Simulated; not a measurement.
NaTiO2: convergence with xc grid

Crystal: NaTiO2.

```
Ti Na O
1.0
     1.50659    0.86983    5.39905
    -1.50659    0.86983    5.39905
     0.00000   -1.73966    5.39905
Ti Na O
1 1 2
Cartesian
  0.0000 0.0000 8.0986
  0.0000 0.0000 0.0000
  0.0000 0.0000 3.8257
  0.0000 0.0000 12.3714
```

The cell comes from a database or a generator and needn't be the stable form of this composition.

| Item | Value |
| --- | --- |
| Program | unnamed code |
| Task | convergence study |
| Functional | HSE06 |
| Potentials or basis | built-in PAW |
| Cutoff | 420 eV (not typed: the program's choice for these potentials) |
| k mesh | 5 × 5 × 5 |
| Occupations | cold, width 0.05 eV |
| Spin | no spin polarisation |

These are the settings of the first run; the series varies xc grid, with any setting tied to it.

Hardware: 2 threads of Arm Neoverse V1, with other jobs on the host.

```csv
xc grid,"energy less the tightest run, at zero smearing (meV/atom)",SCF cycles,CPU time (s),peak memory (GiB)
1,-0.01,23,49,1.2
2,0.00,23,49,1.2
3,0.00,22,49,1.2
4,0.00,22,50,1.2
5,0.00,22,52,1.3
```

Against the tightest run, the energy stays within 1 meV/atom from 1 on. The tightest run that finished is the yardstick and may itself not be fully converged.

Caveat, for the tightest run too: the k mesh is coarse (spacing up to 0.49 Å⁻¹), so the values aren't converged, least of all with exact exchange; an odd number of electrons without spin polarisation forces a metal; a magnetic or distorted state may lie lower.
